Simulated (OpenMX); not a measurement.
# W (Im-3m) in OpenMX: equation of state, part 2 of 2

OpenMX 3.8.5.

## 4. Single point, PBE, 15.21 Å³/atom (volume scaled by 0.96)

The input, W.dat:

```
System.CurrrentDirectory             ./
System.Name                          W
DATA.PATH                            ./DFT_DATA13
level.of.stdout                      1
level.of.fileout                     0
Species.Number                       1
<Definition.of.Atomic.Species
  W   W7.0-s3p2d2f1          W_PBE13
Definition.of.Atomic.Species>

Atoms.Number                         1
Atoms.SpeciesAndCoordinates.Unit     FRAC
<Atoms.SpeciesAndCoordinates
    1  W     0.0000000000    0.0000000000    0.0000000000   6.000  6.000
Atoms.SpeciesAndCoordinates>

Atoms.UnitVectors.Unit               Ang
<Atoms.UnitVectors
    -1.5609593379    1.5609593379    1.5609593379
     1.5609593379   -1.5609593379    1.5609593379
     1.5609593379    1.5609593379   -1.5609593379
Atoms.UnitVectors>

scf.XcType                           GGA-PBE
scf.SpinPolarization                 off
scf.ElectronicTemperature            580.226
scf.maxIter                          100
scf.EigenvalueSolver                 band
scf.Kgrid                            13 13 13
scf.Mixing.Type                      rmm-diisk
scf.Init.Mixing.Weight               0.05
scf.Min.Mixing.Weight                0.001
scf.Max.Mixing.Weight                0.3
scf.Mixing.History                   25
scf.Mixing.StartPulay                8
scf.criterion                        1.0e-8
MD.Type                              nomd
scf.Ngrid                            27 27 27
scf.energycutoff                     400.0
```

Potentials or basis: OpenMX 2013 PBE set, W7.0-s3p2d2f1, fixed grid of 27 × 27 × 27 points.

The run is started by

```console
openmx W.dat -nt 1 > W.std
```

W.out:

```text
Required cutoff energy (Ryd) for 3D-grids = 413.4437
      Used cutoff energy (Ryd) for 3D-grids = 413.4437, 413.4437, 413.4437
  Num. of grids of a-, b-, and c-axes = 27, 27, 27

  Num.Grid1.    27
  Num.Grid2.    27
  Num.Grid3.    27

  Cell_Volume =    102.667093870070 (Bohr^3)
  GridVol     =      0.005216028749 (Bohr^3)
  Cell vectors (bohr) of the grid cell (gtv)
    gtv_a = -0.109251312146,  0.109251312146,  0.109251312146
    gtv_b =  0.109251312146, -0.109251312146,  0.109251312146
    gtv_c =  0.109251312146,  0.109251312146, -0.109251312146
    |gtv_a| =  0.189228823431
    |gtv_b| =  0.189228823431
    |gtv_c| =  0.189228823431

***********************************************************

***********************************************************
                  SCF history at MD= 1
***********************************************************

   SCF=   1  NormRD=  1.000000000000  Uele= -11.572804198115
   SCF=   2  NormRD=  0.599054581189  Uele= -11.595367064979
   SCF=   3  NormRD=  0.539971245472  Uele= -11.626243597026
   SCF=   4  NormRD=  0.338313479198  Uele= -11.731650004645
   SCF=   5  NormRD=  0.217601364781  Uele= -11.791120560189
   SCF=   6  NormRD=  0.143525228285  Uele= -11.824562504272
   SCF=   7  NormRD=  0.096685318878  Uele= -11.843343459419
   SCF=   8  NormRD=  0.066174550305  Uele= -11.853895076938
   SCF=   9  NormRD=  0.003973306917  Uele= -11.868124154325
   SCF=  10  NormRD=  0.000121870169  Uele= -11.867675168401
   SCF=  11  NormRD=  0.000004373308  Uele= -11.867682514214
   SCF=  12  NormRD=  0.000000652507  Uele= -11.867680023130
   SCF=  13  NormRD=  0.000000186086  Uele= -11.867680230595
   SCF=  14  NormRD=  0.000000079317  Uele= -11.867680283999
   SCF=  15  NormRD=  0.000000009041  Uele= -11.867680319753
   SCF=  16  NormRD=  0.000000000121  Uele= -11.867680324413

***********************************************************
        Total energy (Hartree) at MD = 1
***********************************************************

  Uele.        -11.867680324413

  Ukin.         17.964464230992
  UH0.        -860.563576567022
[... 101 lines left out ...]
   12    0.29155003362250   0.29155003362250
   13    1.02144733623585   1.02144733623585
   14    1.02163252773005   1.02163252773005
   [... 12 higher levels ...]

***********************************************************
                   Mulliken populations
***********************************************************

  Total spin moment (muB)   0.000000000

                    Up spin      Down spin     Sum           Diff
      1    W      6.000000000  6.000000000  12.000000000   0.000000000

 Sum of MulP: up   =     6.00000 down          =     6.00000
              total=    12.00000 ideal(neutral)=    12.00000

  Decomposed Mulliken populations

    1    W          Up spin      Down spin     Sum           Diff
            multiple
  s           0    0.317253451  0.317253451   0.634506903   0.000000000
   sum over m      0.317253451  0.317253451   0.634506903   0.000000000
  s           1    0.004783002  0.004783002   0.009566004   0.000000000
   sum over m      0.004783002  0.004783002   0.009566004   0.000000000
  s           2   -0.000352485 -0.000352485  -0.000704970   0.000000000
   sum over m     -0.000352485 -0.000352485  -0.000704970   0.000000000
   sum over m+mul  0.321683968  0.321683968   0.643367936   0.000000000
  px          0    0.991726863  0.991726863   1.983453725   0.000000000
  py          0    0.991726863  0.991726863   1.983453727   0.000000000
  pz          0    0.991726838  0.991726838   1.983453677   0.000000000
   sum over m      2.975180564  2.975180564   5.950361129   0.000000000
  px          1    0.132975474  0.132975474   0.265950947   0.000000000
  py          1    0.132975479  0.132975479   0.265950958   0.000000000
  pz          1    0.132975530  0.132975530   0.265951061   0.000000000
   sum over m      0.398926483  0.398926483   0.797852967   0.000000000
   sum over m+mul  3.374107048  3.374107048   6.748214095   0.000000000
  d3z^2-r^2   0    0.374940862  0.374940862   0.749881725   0.000000000
  dx^2-y^2    0    0.374940877  0.374940877   0.749881754   0.000000000
  dxy         0    0.503666488  0.503666488   1.007332975   0.000000000
  dxz         0    0.503666441  0.503666441   1.007332882   0.000000000
  dyz         0    0.503666452  0.503666452   1.007332904   0.000000000
   sum over m      2.260881120  2.260881120   4.521762239   0.000000000
  d3z^2-r^2   1   -0.034485689 -0.034485689  -0.068971378   0.000000000
  dx^2-y^2    1   -0.034485662 -0.034485662  -0.068971324   0.000000000
  dxy         1   -0.021999009 -0.021999009  -0.043998017   0.000000000
  dxz         1   -0.021999033 -0.021999033  -0.043998065   0.000000000
  dyz         1   -0.021999022 -0.021999022  -0.043998045   0.000000000
   sum over m     -0.134968415 -0.134968415  -0.269936829   0.000000000
   sum over m+mul  2.125912705  2.125912705   4.251825410   0.000000000
  f5z^2-3r^2  0    0.017199215  0.017199215   0.034398430   0.000000000
  f5xz^2-xr^2 0    0.030812290  0.030812290   0.061624579   0.000000000
  f5yz^2-yr^2 0    0.030812304  0.030812304   0.061624608   0.000000000
  fzx^2-zy^2  0    0.038980165  0.038980165   0.077960330   0.000000000
  fxyz        0    0.009758165  0.009758165   0.019516330   0.000000000
  fx^3-3*xy^2 0    0.025367068  0.025367068   0.050734136   0.000000000
  f3yx^2-y^3  0    0.025367072  0.025367072   0.050734144   0.000000000
   sum over m      0.178296279  0.178296279   0.356592558   0.000000000
   sum over m+mul  0.178296279  0.178296279   0.356592558   0.000000000

***********************************************************
       xyz-coordinates (Ang) and forces (Hartree/Bohr)
***********************************************************

<coordinates.forces
  1
    1     W     0.00000   0.00000   0.00000  -0.000000000000 -0.000000000000  0.000000000000
coordinates.forces>

***********************************************************
       Fractional coordinates of the final structure
***********************************************************

     1      W     0.00000000000000   0.00000000000000   0.00000000000000
```

W.std:

```text
*******************************************************
 Welcome to OpenMX   Ver. 3.8.5
 Copyright (C), 2002-2014, T. Ozaki
 OpenMX comes with ABSOLUTELY NO WARRANTY.
 This is free software, and you are welcome to
 redistribute it under the constitution of the GNU-GPL.
*******************************************************
[... 190 lines left out ...]
  Uzs   =       0.000000000000
  Uzo   =       0.000000000000
  Uef   =       0.000000000000
  UvdW  =       0.000000000000
  Utot  =     -53.934152927198

*******************************************************
             MD or geometry opt. at MD = 1
*******************************************************

outputting data on grids to files...

The calculation was normally finished.
```

What came out:

* Free energy: -1467.6250 eV
* Band gap on the k mesh: none (metal or under the smearing width)

Caveat: the basis of atomic orbitals isn't converged, which shifts pressures, moduli and gaps.

## 5. Single point, PBE, 16.48 Å³/atom (volume scaled by 1.04)

W.dat, as its differences from that of step 4:

```diff
@@ -18,5 +18,5 @@
 <Atoms.UnitVectors
-    -1.5609593379    1.5609593379    1.5609593379
-     1.5609593379   -1.5609593379    1.5609593379
-     1.5609593379    1.5609593379   -1.5609593379
+    -1.6031677168    1.6031677168    1.6031677168
+     1.6031677168   -1.6031677168    1.6031677168
+     1.6031677168    1.6031677168   -1.6031677168
 Atoms.UnitVectors>
```

The run is started by

```console
openmx W.dat -nt 1 > W.std
```

Results (log left out):

| Property | Result |
| --- | --- |
| Free energy | -1467.6779 eV |
| Band gap on the k mesh | none (metal or under the smearing width) |

Caveat: the basis of atomic orbitals isn't converged, which shifts pressures, moduli and gaps.

## 6. Single point, PBE, 14.90 Å³/atom (volume scaled by 0.94)

W.dat, as its differences from that of step 5:

```diff
@@ -18,5 +18,5 @@
 <Atoms.UnitVectors
-    -1.6031677168    1.6031677168    1.6031677168
-     1.6031677168   -1.6031677168    1.6031677168
-     1.6031677168    1.6031677168   -1.6031677168
+    -1.5500431812    1.5500431812    1.5500431812
+     1.5500431812   -1.5500431812    1.5500431812
+     1.5500431812    1.5500431812   -1.5500431812
 Atoms.UnitVectors>
```

Potentials or basis: OpenMX 2013 PBE set, W7.0-s3p2d2f1, fixed grid of 27 × 27 × 27 points.

The run is started by

```console
openmx W.dat -nt 1 > W.std
```

Results (log left out):

| Quantity | Value |
| --- | --- |
| Free energy | -1467.5751 eV |
| Band gap on the k mesh | none (metal or under the smearing width) |

Caveat: the basis of atomic orbitals isn't converged, which shifts pressures, moduli and gaps.

## 7. Single point, PBE, 16.80 Å³/atom (volume scaled by 1.06)

W.dat, as its differences from that of step 6:

```diff
@@ -18,5 +18,5 @@
 <Atoms.UnitVectors
-    -1.5500431812    1.5500431812    1.5500431812
-     1.5500431812   -1.5500431812    1.5500431812
-     1.5500431812    1.5500431812   -1.5500431812
+    -1.6133792515    1.6133792515    1.6133792515
+     1.6133792515   -1.6133792515    1.6133792515
+     1.6133792515    1.6133792515   -1.6133792515
 Atoms.UnitVectors>
```

The run is started by

```console
openmx W.dat -nt 1 > W.std
```

Results (log left out):

```yaml
Free_energy: -1467.6613 eV
Band_gap_on_the_k_mesh: none (metal or under the smearing width)
```

Caveat: the basis of atomic orbitals isn't converged, which shifts pressures, moduli and gaps.

## 8. Equation of state, PBE

Potentials or basis: OpenMX 2013 PBE set, W7.0-s3p2d2f1, fixed grid of 27 × 27 × 27 points.

No new run: the results of the series are fitted here.

What came out:

```yaml
Equilibrium_volume: 16.16 Å³/atom
Bulk_modulus: 307 GPa
Pressure_derivative_of_the_bulk_modulus: 4.3
```

Energy against volume, from the lowest point:
```tsv
volume (Å³/atom)	energy (meV/atom)
14.897	108.83
15.214	58.87
15.531	24.99
15.848	5.81
16.165	0.00
16.482	5.98
16.798	22.63
```

Caveat: volumes in these bases differ from converged ones by about 1 %, for some elements by several; the basis of atomic orbitals isn't converged, which shifts pressures, moduli and gaps. Spin-orbit coupling is left out, which matters for the levels of W.
